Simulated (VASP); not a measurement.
Wanted: an ASE script for a VASP 6.6.1 run.

```yaml
Task: single point
Functional: PBE
Potentials_or_basis: VASP PAW PBE potentials, release 64 (Ni_pv, Ti_pv)
Cutoff: 520 eV
k_mesh: 9 × 9 × 9
Occupations: gaussian, width 0.02 eV
Spin: collinear spin, ferromagnetic start
Starting_moments: "[1.0, 1.0] μB"
Further_INCAR_settings: ALGO = Fast; EDIFF = 1.00e-06; NBANDS = 24
```

TiNi:

```
CELL_PARAMETERS angstrom
2.98807 0.00000 0.00000
0.00000 2.98807 0.00000
0.00000 0.00000 2.98807
ATOMIC_POSITIONS crystal
Ni 0.00000 0.00000 0.00000
Ti 0.50000 0.50000 0.50000
```

The cell comes from a database or a generator and needn't be the stable form of this composition.

These files were run (other wordings do the same):

run.py

```python
from ase import Atoms
from ase.calculators.vasp import Vasp
from ase.dft.bandgap import bandgap

atoms = Atoms(
    ['Ni', 'Ti'],
    cell=[[2.98806613, 0.0, 0.0], [0.0, 2.98806613, 0.0], [0.0, 0.0, 2.98806613]],
    scaled_positions=[[0.0, 0.0, 0.0], [0.5, 0.5, 0.5]],
    pbc=True,
)
atoms.set_initial_magnetic_moments([1.0, 1.0])
calc = Vasp(
    directory='calc',
    xc='pbe',
    pp='PBE',
    setups='materialsproject',
    prec='Accurate',
    encut=520,
    ediff=1e-06,
    ismear=0,
    sigma=0.02,
    lreal=False,
    lasph=True,
    nelm=150,
    algo='Fast',
    isif=2,
    lwave=False,
    lcharg=False,
    ispin=2,
    lorbit=11,
    lmaxmix=4,
    kpts=[9, 9, 9],
    gamma=True,
    nbands=24,
)
atoms.calc = calc

print('energy (eV):', atoms.get_potential_energy())
print('free energy (eV):', atoms.get_potential_energy(force_consistent=True))
print('forces (eV/A):')
print(atoms.get_forces())
print('stress (eV/A^3, Voigt):', atoms.get_stress())
print('Fermi level (eV):', calc.get_fermi_level())
print('moment (muB):', atoms.get_magnetic_moment())
print('site moments (muB):', atoms.get_magnetic_moments())
gap, top, bottom = bandgap(calc)
print('band gap (eV):', gap, 'from (spin, k, band)', top, 'to', bottom)
```

Potentials or basis: VASP PAW PBE potentials, release 64 (Ni_pv, Ti_pv).

Command:

```console
$ python run.py
```

Results of the run:

```json
{"Pressure": "2.8 GPa", "Band gap on the k mesh": "none (metal or under the smearing width)", "Net moment": "0.35 μB per cell", "Site moments": "Ni +0.14; Ti +0.16 μB", "Valence electrons inside the program's atomic spheres": "Ni 14.58; Ti 8.63"}
```

It took 20 s on 1 thread of Intel(R) Xeon(R) 6975P-C (Granite Rapids) (shared host), peak memory 0.17 GiB.
